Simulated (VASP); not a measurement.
Write the native input for VASP 6.6.1 that does the following.

```
Task                   : single point
Functional             : PBE
Potentials or basis    : VASP PAW PBE potentials, release 64 (Si, C)
Cutoff                 : 520 eV
k mesh                 : 10 × 10 × 10
Occupations            : gaussian, width 0.021 eV
Spin                   : no spin polarisation
Further INCAR settings : ALGO = Fast; EDIFF = 1e-07; NBANDS = 11
```

The structure of SiC (Moissanite 3C) lies in POSCAR:

```
SiC
1.0
    0.0000000000      2.1790000000      2.1790000000
    2.1790000000      0.0000000000      2.1790000000
    2.1790000000      2.1790000000      0.0000000000
Si C
1 1
Direct
    0.0000000000      0.0000000000      0.0000000000
    0.7500000000      0.7500000000      0.7500000000
```

The input as run:

INCAR

```
SYSTEM = SiC
ALGO = Fast
EDIFF = 1E-7
ENCUT = 520
GGA = PE
ISIF = 2
ISMEAR = 0
LASPH = .True.
LCHARG = .True.
LELF = .True.
LREAL = .False.
LVHAR = .True.
LWAVE = .False.
NBANDS = 11
NELM = 60
PREC = Accurate
SIGMA = 0.020999999999999998
```

KPOINTS

```
k-points
0
Gamma
  10 10 10
  0 0 0
```

Potentials or basis: VASP PAW PBE potentials, release 64 (Si, C).

Command:

```console
$ cat potpaw_PBE.64/Si/POTCAR potpaw_PBE.64/C/POTCAR > POTCAR
$ mpirun -np 1 vasp_std > vasp.out
```

It gave:

| Property | Result |
| --- | --- |
| Pressure | 3.2 GPa |
| Band gap on the k mesh | 1.36 eV, indirect (least direct gap 4.54 eV) |

It took 7.5 s on 1 thread of Intel(R) Xeon(R) Platinum 8488C (Sapphire Rapids), on a shared host, peak memory 0.13 GiB.
